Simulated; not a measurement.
# A vibration from a frozen displacement in LiC

Method: DFT PBEsol, scalar-relativistic, plane waves, PAW. Settings: plane waves to 420 eV, k-mesh 8×8×8 (Γ-centred), Gaussian smearing 0.05 eV. No spin polarisation. Energies are free energies at this smearing, counted from the undisturbed cell; pressure is positive in compression.

Zero of the scan (relaxed at this level; it needn't be the usual structure):

```
Li C
1.0
    -1.78655    2.40274    2.65248
     1.78655   -2.40274    2.65248
     1.78655    2.40274   -2.65248
Li C
2 2
Direct
  0.73854 0.23854 0.50000
  0.26146 0.76146 0.50000
  0.13078 0.00000 0.13078
  0.86922 0.00000 0.86922
```

Atom 1 (Li) is moved by x along the Cartesian unit vector (0.000, -0.814, -0.581); the cell and all other atoms stay fixed. The cell's volume is 45.54 Å³; the moved atoms weigh 6.940 u together and the others 30.962 u.

```
  x (Å)  ΔE (meV/cell) total force on the moved atoms along the move (eV/Å) pressure (GPa)
-0.4500         255.01                                                0.9324          1.7635
-0.3375         157.08                                                0.8008          1.0816
-0.2250          76.83                                                0.6157          0.5082
-0.1125          21.25                                                0.3583          0.1162
 0.0000           0.00                                               -0.0003         -0.0079
 0.1125          26.71                                               -0.5032          0.2391
 0.2250         121.03                                               -1.2155          0.9823
 0.3375         311.71                                               -2.2365          2.3789
 0.3938         455.93                                               -2.9074          3.3834
 0.4500         641.31                                               -3.7154          4.6274
```

What frequency belongs to this motion?

The force constant is k = −dF/dx = 3.829 eV/Å², from the parabola through x = -0.1125, 0 and 0.1125. In every cell the moved atoms swing against the rest, so the mass is μ = m₁m₂/(m₁ + m₂) = 5.669 u, and ν̃ = 521.5 cm⁻¹ × √(|k|/μ) = 429 cm⁻¹. The pattern needn't be a normal mode: ν̃² is then a weighted mean of the squared nonzero frequencies at the zone centre of this cell, taken without macroscopic field, so it lies between the lowest and the highest of them.

How far does the harmonic law reach?

At x = -0.450 Å, kx²/2 = 387.66 meV against the computed 255.01 meV (-34.2 %): the well softens in this direction at large amplitude.

Cost: 10 runs of about 1.1 core-minutes in all, on Arm Neoverse V1 (shared hosts).